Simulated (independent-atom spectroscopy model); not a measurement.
# K₂ZnTe₂: photoelectron survey

Material: K₂ZnTe₂, density 3.711 g/cm³ (from a DFT-relaxed cell). Simulated without chemical shifts from Dirac-Slater cross sections, dipole angular factors and TPP-2M paths; analyser transmission is flat. The TPP-2M gap parameter is set to 0, which shortens the paths if the solid is an insulator. Listed are full shells bound by more than 14 eV, with kinetic energy above 150 eV and area above 1 % of the strongest (a doublet is listed only if both partners pass the cuts on binding and kinetic energy, and then whole if its stronger partner passes 1 %); Auger lines and the 2s levels of N, O and F are left out, and shallow levels are bands in real solids.

Input settings:

```yaml
task: "xps"
elements: ["K", "Zn", "Te"]
counts: [2, 1, 2]
density: 3.711   # g/cm^3
photon_energy: 1253.6   # eV
source_analyser_angle: 60   # deg
valence_electrons: 26
tpp_gap_parameter: 0.0   # eV
```

Conditions: photon energy 1253.6 eV, 60° between source and analyser.

| binding energy (eV) | assignment | relative intensity |
| --- | --- | --- |
| 18.3 | K 3p | 3.3 |
| 34.8 | K 3s | 2.4 |
| 40.4 | Te 4d5/2 | 18.2 |
| 41.9 | Te 4d3/2 | 12.6 |
| 88.6 | Zn 3p3/2 | 7.6 |
| 91.4 | Zn 3p1/2 | 3.9 |
| 103.3 | Te 4p | 22.8 |
| 139.8 | Zn 3s | 3.9 |
| 169.4 | Te 4s | 6.4 |
| 294.6 | K 2p3/2 | 20.2 |
| 297.3 | K 2p1/2 | 10.3 |
| 378.6 | K 2s | 14.7 |
| 573.0 | Te 3d5/2 | 100.0 |
| 583.4 | Te 3d3/2 | 68.0 |
| 820.8 | Te 3p3/2 | 35.0 |
| 870.8 | Te 3p1/2 | 14.9 |
| 1006.0 | Te 3s | 8.3 |
| 1021.8 | Zn 2p3/2 | 24.7 |
| 1044.9 | Zn 2p1/2 | 11.9 |

Question: How do the shares of the listed intensity compare with the atomic fractions?

Answer: Te: 73.6 % of the intensity, 40.0 % of the atoms; Zn: 13.4 % of the intensity, 20.0 % of the atoms; K: 13.1 % of the intensity, 40.0 % of the atoms. Subshell cross sections and mean free paths differ from peak to peak.
